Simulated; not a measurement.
# CsNbF6: input, output and frames of a trajectory

Level of theory: DFT PBE, scalar-relativistic, plane waves, PAW. The runs took a 420 eV cutoff, a shifted (0.5, 0.5, 0.5 steps) 2×2×2 mesh and Fermi–Dirac smearing (0.069 eV). The mesh is coarse. No spin polarisation.

16 atoms, starting at 1.02 times the perfect crystal's volume (space group R-3, the cell as given, not relaxed at this level); Nosé–Hoover thermostat at 800 K, fixed cell; 30 steps of 8 fs. The run is short and not equilibrated. The time step is too long for these atoms, so the motion is inaccurate.

The calculation finished and met its thresholds.

Command:
```bash
dft run input.yaml --threads 4 --pin off --max-ram 5120MiB --backend cpu --events-out ev --progress --plain --runs-dir out
```

Input:
```yaml
crystal:
  lattice:
    - [-3.9590480264, -2.2857574437, 5.4773764145]
    - [3.9590480264, -2.2857574437, 5.4773764145]
    - [0.0, 4.5715148876, 5.4773764144]
  atoms:
    - { symbol: Cs, position: [0.0, 0.0, 0.0] }
    - { symbol: Cs, position: [0.5, 0.5, 0.5] }
    - { symbol: Nb, position: [0.25, 0.25, 0.25] }
    - { symbol: Nb, position: [0.75, 0.75, 0.75] }
    - { symbol: F, position: [0.33985, 0.96695, 0.24105] }
    - { symbol: F, position: [0.83985, 0.46695, 0.74105] }
    - { symbol: F, position: [0.24105, 0.33985, 0.96695] }
    - { symbol: F, position: [0.74105, 0.83985, 0.46695] }
    - { symbol: F, position: [0.96695, 0.24105, 0.33985] }
    - { symbol: F, position: [0.46695, 0.74105, 0.83985] }
    - { symbol: F, position: [0.16015, 0.53305, 0.25895] }
    - { symbol: F, position: [0.66015, 0.03305, 0.75895] }
    - { symbol: F, position: [0.25895, 0.16015, 0.53305] }
    - { symbol: F, position: [0.75895, 0.66015, 0.03305] }
    - { symbol: F, position: [0.53305, 0.25895, 0.16015] }
    - { symbol: F, position: [0.03305, 0.75895, 0.66015] }
basis:
  ecutwfc: 420
kpoints:
  mp_grid: { grid: [2, 2, 2], shift: [0.5, 0.5, 0.5] }
hamiltonian:
  xc: pbe
scf:
  occupations: { method: fermi_dirac, width: 0.0689 }
  lower_state_search: "off"
  convergence: { dr2_threshold: 1.0e-07 }
output:
  forces: true
  stress: true
md:
  timestep: 8.0
  n_steps: 30
  ensemble: nvt_nose_hoover
  temperature: 800.0
  initial_velocities: maxwell_boltzmann
  seed: 48628
```

Output (its end):
```
...
SCF converged after 9 iterations
Free energy (F): -30163.132240 eV
Harris-Foulkes:  -30163.132240 eV  (|F-HF|=7.98e-9)
Internal energy: -30163.132240 eV  (E = F + TS)
E sigma→0 (E₀):  -30163.132240 eV
Fermi energy:    3.086896 eV
--- Per-component energies (eV) ---
  E_band       = -1206.667387
  E_kinetic    = 3539.589225
  E_local      = -12719.814089  (includes V_loc(G=0)·N_el)
  E_nonlocal   = 1164.800638
  E_hartree    = 4876.030497
  E_xc         = -1655.596104
  E_vxc        = -1903.075779  (∫ρ·V_xc dr)
  E_paw        = -18679.225430  (= ΣΔE_a)
  E_vpaw       = -1040.254204  (= ΣTr[D̂ρ^β])
  E_aug_tail   = 0.024670  (compensation charges beyond the density's cutoff)
  E_ewald      = -6688.941648
  E_smearing   = -0.000000  (= −TS)
  E_closure    = 0.000000  (closes the sum)
  Σ components = -30163.132240   (vs F -30163.132240, Δ=0.00e0)
--- Forces (eV/Å), atoms counted from 1 ---
  atom   1  Cs     0.14903218     0.16043507    -0.11376652
  atom   2  Cs    -0.03715420     0.13719391     0.30692736
  atom   3  Nb     2.40916462    -0.99035256    -1.21369733
  atom   4  Nb     0.73981508     2.98801552     0.34062316
  atom   5  F     -1.21009318     0.99513340    -1.07982424
  atom   6  F     -0.07959784    -1.16496446     0.18406960
  atom   7  F      0.08022455    -0.27784981     0.24237302
  atom   8  F     -0.73656953     0.49822303     0.19465123
  atom   9  F     -1.13225392     0.06471877     0.31102900
  atom  10  F      0.00328425    -1.37468805     0.89993698
  atom  11  F      0.56914919    -0.27621420     0.61400513
  atom  12  F     -1.05955879    -0.30754585    -0.43480817
  atom  13  F     -0.28011627     0.80394461     0.23673643
  atom  14  F      0.64666905    -0.93911468    -0.67980067
  atom  15  F     -0.02774811    -0.35125146     0.57048823
  atom  16  F     -0.03424720     0.03426482    -0.37894159
  max |Σ_I F_I| component: 5.20e-5 eV/Å
--- Stress (GPa, compression-positive) ---
        0.854418      -0.260722       1.251216
       -0.260722       0.199357       0.153730
        1.251216       0.153730       1.610485
  P = ⅓ Tr σ = 0.8881 GPa (8.881 kbar)
--- MD trajectory: 30 steps, t = 0.0 → 240.0 fs ---
  final state: T = 810.7 K   F+E_penalty+E_count = -30163.13224049 eV   E_kin = 1.571778 eV
  conserved energy: peak-to-peak 1.464e-1 eV (9.150e-3 eV/atom) over 240.0 fs
```

Frames along the run (Å, eV/Å; dE is the potential energy from the first frame):

```xyz
16
Lattice="-3.959 -2.286 5.477 3.959 -2.286 5.477 0.000 4.572 5.477" Properties=species:S:1:pos:R:3:forces:R:3 pbc="T T T" time_fs=0.00 dE_eV=0.0000 T_K=800
Cs    0.000    0.000    0.000    0.000    0.000    0.000
Cs    0.000    0.000    8.216    0.000    0.000    0.000
Nb    0.000    0.000    4.108    0.000    0.000    0.000
Nb    0.000    0.000   12.324    0.000    0.000    0.000
F     2.483   -1.885    8.478   -0.682    0.189   -0.512
F    -1.476    0.401   11.217   -0.682    0.189   -0.512
F     0.391    3.093    8.478    0.177   -0.685   -0.512
F     0.391   -1.479   11.217    0.177   -0.685   -0.512
F    -2.874   -1.208    8.478    0.505    0.496   -0.512
F     1.085    1.078   11.217    0.505    0.496   -0.512
F     1.476   -0.401    5.215    0.682   -0.189    0.512
F    -2.483    1.885    7.954    0.682   -0.189    0.512
F    -0.391    1.479    5.215   -0.177    0.685    0.512
F    -0.391   -3.093    7.954   -0.177    0.685    0.512
F    -1.085   -1.078    5.215   -0.505   -0.496    0.512
F     2.874    1.208    7.954   -0.505   -0.496    0.512
16
Lattice="-3.959 -2.286 5.477 3.959 -2.286 5.477 0.000 4.572 5.477" Properties=species:S:1:pos:R:3:forces:R:3 pbc="T T T" time_fs=16.00 dE_eV=0.4687 T_K=573
Cs    0.015   -0.045    0.071   -0.051    0.093   -0.134
Cs   -0.033   -0.019    8.202    0.104    0.044    0.022
Nb   -0.003    0.027    4.077    0.465   -0.007    0.245
Nb   -0.005    0.043   12.314    1.011   -0.037   -0.649
F     2.483   -1.726    8.357    0.432   -0.879    0.782
F    -1.534    0.296   11.170   -0.013    0.570    0.238
F     0.446    2.975    8.515   -0.341    1.229    0.350
F     0.282   -1.380   11.128    0.432   -1.160   -0.516
F    -3.018   -1.127    8.397    1.064    0.219   -0.355
F     1.179    1.069   11.168   -0.414    0.129    0.320
F     1.522   -0.392    5.286   -0.786    0.614   -1.024
F    -2.407    1.773    7.864   -0.313    0.267   -0.184
F    -0.456    1.564    5.194    0.280   -0.872   -0.378
F    -0.359   -3.132    8.046   -0.144    1.010    0.306
F    -0.933   -1.080    5.259   -1.108   -0.519    0.462
F     2.962    1.264    8.008   -0.617   -0.699    0.517
16
Lattice="-3.959 -2.286 5.477 3.959 -2.286 5.477 0.000 4.572 5.477" Properties=species:S:1:pos:R:3:forces:R:3 pbc="T T T" time_fs=40.00 dE_eV=0.8731 T_K=387
Cs    0.036   -0.110    0.172    0.038    0.304   -0.355
Cs   -0.080   -0.046    8.182    0.197   -0.001    0.008
Nb    0.011    0.069    4.044   -0.652    0.141   -0.037
Nb    0.019    0.088   12.281   -1.160   -1.594    0.655
F     2.559   -1.701    8.345   -0.827   -0.688   -0.134
F    -1.578    0.272   11.191    0.409    0.596    0.601
F     0.453    3.056    8.622    0.041   -0.680   -0.934
F     0.209   -1.399   10.964    0.201    0.669    1.056
F    -3.019   -1.021    8.257    0.379   -0.920    0.834
F     1.201    1.077   11.182   -0.280    0.446    0.049
F     1.445   -0.242    5.175    1.371    0.182    0.545
F    -2.394    1.691    7.672   -0.003    0.289    0.042
F    -0.496    1.517    5.101   -0.258    0.791    0.900
F    -0.319   -3.056    8.162    0.336   -0.834   -1.374
F    -0.919   -1.137    5.357   -0.135    0.728   -0.931
F     3.013    1.268    8.122    0.345    0.570   -0.924
16
Lattice="-3.959 -2.286 5.477 3.959 -2.286 5.477 0.000 4.572 5.477" Properties=species:S:1:pos:R:3:forces:R:3 pbc="T T T" time_fs=56.00 dE_eV=0.5662 T_K=573
Cs    0.051   -0.147    0.233   -0.090    0.300   -0.472
Cs   -0.107   -0.065    8.169    0.231    0.043    0.025
Nb    0.008    0.100    4.027   -0.113   -0.282    1.147
Nb    0.008    0.071   12.273    0.460   -0.087   -0.539
F     2.523   -1.810    8.353   -0.833   -0.116   -0.456
F    -1.546    0.354   11.301   -1.612    0.756   -0.876
F     0.446    3.082    8.592    0.105   -0.557   -0.643
F     0.193   -1.328   11.002    0.228   -0.896   -0.556
F    -2.955   -1.088    8.285    0.277   -0.110    0.079
F     1.151    1.138   11.220    0.345    0.961   -0.652
F     1.527   -0.090    5.119    0.606   -0.046    0.299
F    -2.399    1.685    7.537    1.775   -0.547    1.075
F    -0.540    1.537    5.128   -0.087    0.431    0.305
F    -0.243   -3.112    8.044   -0.083    1.130    0.499
F    -0.939   -1.068    5.284   -0.086    0.303   -0.408
F     3.094    1.344    8.072   -1.122   -1.283    1.173
16
Lattice="-3.959 -2.286 5.477 3.959 -2.286 5.477 0.000 4.572 5.477" Properties=species:S:1:pos:R:3:forces:R:3 pbc="T T T" time_fs=72.00 dE_eV=0.8464 T_K=487
Cs    0.065   -0.180    0.288   -0.422    0.472   -0.538
Cs   -0.130   -0.084    8.156    0.474    0.109    0.068
Nb   -0.001    0.128    4.034    0.775    0.106    0.077
Nb    0.005    0.047   12.255    1.193    0.193    0.057
F     2.396   -1.941    8.315    1.231    0.127    0.785
F    -1.663    0.525   11.336    1.245   -0.375    0.370
F     0.451    3.043    8.482   -0.269    1.269    0.798
F     0.204   -1.345   10.990    0.031   -0.128   -0.246
F    -2.854   -1.175    8.326   -0.156    0.339   -0.471
F     1.123    1.303   11.193   -0.958   -0.912    0.440
F     1.689    0.058    5.105   -1.770   -0.364   -0.651
F    -2.232    1.633    7.512   -1.478    0.833   -0.207
F    -0.596    1.613    5.193    0.536   -1.007   -1.091
F    -0.170   -3.054    7.962   -0.114    0.048    0.238
F    -0.978   -0.964    5.163   -0.529   -0.883    0.856
F     3.065    1.296    8.125    0.212    0.171   -0.485
16
Lattice="-3.959 -2.286 5.477 3.959 -2.286 5.477 0.000 4.572 5.477" Properties=species:S:1:pos:R:3:forces:R:3 pbc="T T T" time_fs=96.00 dE_eV=1.1884 T_K=356
Cs    0.071   -0.214    0.354   -0.423    0.545   -0.725
Cs   -0.150   -0.109    8.137    0.456    0.110    0.047
Nb    0.014    0.163    4.046   -1.010   -1.415   -0.567
Nb    0.050    0.024   12.234   -1.182    0.317    0.602
F     2.452   -2.085    8.403   -0.557    1.009   -0.824
F    -1.564    0.679   11.459   -0.364   -0.598   -0.489
F     0.413    3.221    8.483    0.545   -1.412   -0.191
F     0.223   -1.377   10.933   -0.139    0.223   -0.037
F    -2.756   -1.225    8.272   -0.821    0.521   -0.387
F     0.893    1.353   11.217    0.917    0.193   -1.230
F     1.588    0.188    4.991    1.320   -0.678    1.661
F    -2.282    1.734    7.438    1.144   -0.173    0.718
F    -0.586    1.565    5.087   -0.573    1.513    0.711
F    -0.088   -2.997    7.889   -0.201   -0.496    0.834
F    -1.124   -0.980    5.151    0.836    0.196    0.102
F     3.071    1.266    8.091    0.052    0.145   -0.224
16
Lattice="-3.959 -2.286 5.477 3.959 -2.286 5.477 0.000 4.572 5.477" Properties=species:S:1:pos:R:3:forces:R:3 pbc="T T T" time_fs=112.00 dE_eV=0.9776 T_K=497
Cs    0.064   -0.225    0.385   -0.387    0.496   -0.906
Cs   -0.153   -0.124    8.124    0.390    0.097    0.068
Nb    0.009    0.155    4.041   -0.164   -0.187    0.998
Nb    0.061    0.022   12.238    1.004    0.619   -0.590
F     2.473   -2.042    8.389   -0.527    0.739   -0.600
F    -1.492    0.687   11.495   -1.972   -0.018   -0.945
F     0.448    3.212    8.497    0.411   -0.918    0.057
F     0.217   -1.351   10.900    0.037    0.061    0.070
F    -2.813   -1.182    8.172   -1.016   -0.115    0.832
F     0.811    1.361   11.097    0.914    0.002   -0.625
F     1.593    0.175    5.094   -0.274   -0.384    0.273
F    -2.235    1.822    7.465    1.090   -0.165    0.523
F    -0.624    1.672    5.047    0.175   -0.262   -0.367
F    -0.059   -3.056    7.938   -0.057    0.054    0.858
F    -1.134   -1.000    5.189    1.165    0.851   -0.533
F     3.100    1.281    8.005   -0.789   -0.869    0.885
16
Lattice="-3.959 -2.286 5.477 3.959 -2.286 5.477 0.000 4.572 5.477" Properties=species:S:1:pos:R:3:forces:R:3 pbc="T T T" time_fs=128.00 dE_eV=1.1189 T_K=524
Cs    0.048   -0.227    0.401   -0.620    0.500   -0.908
Cs   -0.148   -0.139    8.113    0.399    0.114    0.121
Nb   -0.004    0.141    4.055    0.943    0.720   -0.908
Nb    0.086    0.036   12.231    0.327    1.284    0.141
F     2.433   -1.903    8.301    0.845   -0.194    0.836
F    -1.624    0.676   11.427    1.582   -0.888    0.642
F     0.537    3.087    8.520   -0.369    1.253    0.861
F     0.216   -1.312   10.879    0.189    0.215    0.613
F    -2.997   -1.145    8.164    0.122   -0.009    0.671
F     0.840    1.366   10.892   -0.378   -1.350    1.448
F     1.583    0.109    5.251   -1.466   -0.051   -1.014
F    -2.048    1.889    7.560   -2.105    0.488   -0.980
F    -0.649    1.767    4.972    0.560   -1.351   -0.621
F    -0.037   -3.124    8.091   -0.027   -0.703   -0.691
F    -1.007   -0.925    5.173   -0.691   -0.615    0.740
F     3.053    1.212    7.997    0.688    0.586   -0.951
16
Lattice="-3.959 -2.286 5.477 3.959 -2.286 5.477 0.000 4.572 5.477" Properties=species:S:1:pos:R:3:forces:R:3 pbc="T T T" time_fs=144.00 dE_eV=0.9561 T_K=619
Cs    0.021   -0.220    0.400   -0.331    0.282   -0.846
Cs   -0.136   -0.152    8.103    0.285    0.132    0.155
Nb    0.004    0.139    4.050   -0.792   -1.110   -0.390
Nb    0.123    0.083   12.225   -0.564   -0.132    0.353
F     2.479   -1.781    8.302   -0.379   -0.889    0.267
F    -1.595    0.562   11.425    0.500    0.045    0.298
F     0.589    3.096    8.643   -0.135    0.344   -0.191
F     0.240   -1.259   10.922    0.316   -1.117   -0.298
F    -3.163   -1.094    8.225    2.058    0.995   -0.996
F     0.836    1.216   10.846    0.217    0.240    0.491
F     1.406    0.032    5.301    0.687    0.224    0.132
F    -2.094    2.015    7.545   -0.436   -0.140   -0.516
F    -0.611    1.717    4.827   -0.231    0.882    1.053
F    -0.020   -3.267    8.182   -0.291    0.859    0.198
F    -0.959   -0.920    5.250   -1.208   -0.650    0.624
F     3.076    1.196    7.887    0.304    0.034   -0.334
16
Lattice="-3.959 -2.286 5.477 3.959 -2.286 5.477 0.000 4.572 5.477" Properties=species:S:1:pos:R:3:forces:R:3 pbc="T T T" time_fs=168.00 dE_eV=1.3499 T_K=480
Cs   -0.031   -0.198    0.369    0.013    0.467   -0.700
Cs   -0.107   -0.168    8.094    0.106    0.149    0.259
Nb   -0.029    0.120    4.029   -0.335    1.269    1.896
Nb    0.139    0.137   12.233   -0.107   -1.433   -0.332
F     2.464   -1.809    8.355   -0.213   -0.765   -0.023
F    -1.554    0.444   11.431   -0.264    0.771   -0.238
F     0.666    3.115    8.745   -0.118    0.113   -0.525
F     0.354   -1.391   10.958    0.115    0.874    0.827
F    -3.023   -0.912    8.217   -0.224   -1.718    1.325
F     0.932    1.126   10.778   -0.216    0.297    0.552
F     1.293   -0.032    5.419   -0.033    0.339   -0.651
F    -2.081    2.143    7.480    0.323   -0.186    0.036
F    -0.586    1.799    4.837    0.337   -0.950    0.121
F    -0.073   -3.292    8.359   -0.159   -0.243   -1.220
F    -1.099   -0.997    5.420    0.688    1.134   -1.805
F     3.137    1.112    7.704    0.085   -0.119    0.478
16
Lattice="-3.959 -2.286 5.477 3.959 -2.286 5.477 0.000 4.572 5.477" Properties=species:S:1:pos:R:3:forces:R:3 pbc="T T T" time_fs=184.00 dE_eV=1.0681 T_K=668
Cs   -0.068   -0.173    0.330   -0.022    0.481   -0.426
Cs   -0.084   -0.176    8.093    0.115    0.251    0.256
Nb   -0.074    0.134    4.063    1.672    0.111    0.460
Nb    0.133    0.126   12.232    0.769   -0.960   -0.451
F     2.395   -1.961    8.382    0.023   -0.100   -0.144
F    -1.609    0.489   11.386    1.497    0.197    0.496
F     0.712    3.109    8.714   -0.651    1.140    0.142
F     0.460   -1.416   11.072    0.021    1.002    0.342
F    -2.898   -1.001    8.372   -0.562   -1.016    0.571
F     1.016    1.178   10.739   -1.125   -0.700    1.646
F     1.273   -0.025    5.455   -0.103    0.084   -0.580
F    -1.933    2.178    7.471   -1.933    0.172   -0.521
F    -0.544    1.792    4.915   -0.001   -0.660   -0.212
F    -0.146   -3.288    8.354    0.134   -0.805   -1.556
F    -1.118   -0.891    5.285   -0.255   -0.081   -0.218
F     3.169    1.002    7.667    0.419    0.884    0.194
16
Lattice="-3.959 -2.286 5.477 3.959 -2.286 5.477 0.000 4.572 5.477" Properties=species:S:1:pos:R:3:forces:R:3 pbc="T T T" time_fs=200.00 dE_eV=1.1690 T_K=674
Cs   -0.106   -0.137    0.282    0.015    0.349   -0.256
Cs   -0.059   -0.179    8.097    0.133    0.234    0.204
Nb   -0.079    0.154    4.105   -0.442   -1.129   -1.104
Nb    0.146    0.093   12.222    0.309    0.304    0.259
F     2.330   -2.129    8.390    0.573    0.654   -0.151
F    -1.500    0.567   11.390   -0.322    0.182   -0.388
F     0.686    3.227    8.690   -0.084   -0.629   -0.269
F     0.581   -1.350   11.208    0.592   -2.269   -2.203
F    -2.815   -1.203    8.587    1.523    1.719   -1.878
F     0.971    1.159   10.889    0.067    0.835   -0.669
F     1.252   -0.010    5.433    0.749   -0.486    0.825
F    -2.004    2.230    7.405    0.000   -0.173    0.510
F    -0.506    1.725    4.983   -0.650    1.448    0.515
F    -0.211   -3.366    8.174   -0.325    1.259    1.525
F    -1.201   -0.823    5.151   -1.503   -1.816    2.008
F     3.242    0.981    7.668   -0.636   -0.481    1.072
16
Lattice="-3.959 -2.286 5.477 3.959 -2.286 5.477 0.000 4.572 5.477" Properties=species:S:1:pos:R:3:forces:R:3 pbc="T T T" time_fs=224.00 dE_eV=1.6690 T_K=487
Cs   -0.164   -0.068    0.198    0.181    0.468   -0.218
Cs   -0.014   -0.177    8.111    0.145    0.180    0.196
Nb   -0.106    0.146    4.146    0.709   -0.650    1.145
Nb    0.163    0.013   12.213   -0.278    0.085   -0.138
F     2.399   -2.222    8.399    0.388    1.033    0.010
F    -1.405    0.706   11.311    0.376   -1.044    0.273
F     0.608    3.274    8.608   -0.295   -0.140    0.409
F     0.806   -1.542   11.068   -1.497    1.970    0.950
F    -2.527   -1.237    8.632   -2.127   -0.225    0.711
F     0.934    1.331   10.957   -0.156   -0.798    0.587
F     1.296   -0.096    5.509   -0.918   -0.297   -0.487
F    -2.043    2.271    7.458   -0.410   -0.180    0.233
F    -0.549    1.793    5.115    0.234   -1.187   -0.994
F    -0.361   -3.265    8.161    0.724   -1.150   -0.971
F    -1.458   -0.979    5.242    2.443    1.013   -0.925
F     3.262    0.907    7.847    0.479    0.920   -0.780
16
Lattice="-3.959 -2.286 5.477 3.959 -2.286 5.477 0.000 4.572 5.477" Properties=species:S:1:pos:R:3:forces:R:3 pbc="T T T" time_fs=240.00 dE_eV=1.0359 T_K=811
Cs   -0.200   -0.010    0.134    0.149    0.160   -0.114
Cs    0.021   -0.171    8.125   -0.037    0.137    0.307
Nb   -0.117    0.116    4.210    2.409   -0.990   -1.214
Nb    0.159   -0.056   12.205    0.740    2.988    0.341
F     2.517   -2.120    8.397   -1.210    0.995   -1.080
F    -1.343    0.673   11.259   -0.080   -1.165    0.184
F     0.520    3.242    8.589    0.080   -0.278    0.242
F     0.769   -1.465   11.046   -0.737    0.498    0.195
F    -2.585   -1.245    8.718   -1.132    0.065    0.311
F     0.927    1.416   11.004    0.003   -1.375    0.900
F     1.219   -0.214    5.519    0.569   -0.276    0.614
F    -2.049    2.265    7.573   -1.060   -0.308   -0.435
F    -0.561    1.710    5.078   -0.280    0.804    0.237
F    -0.388   -3.283    8.101    0.647   -0.939   -0.680
F    -1.299   -0.958    5.197   -0.028   -0.351    0.570
F     3.317    0.955    7.897   -0.034    0.034   -0.379
```

Wall times with 16 atoms in the input: PBE single point, 3.1 s; PBE dynamics run, 1.8 min. They ran on 4 threads (processor not recorded). Each time covers all that its run computed. The program was a development build.
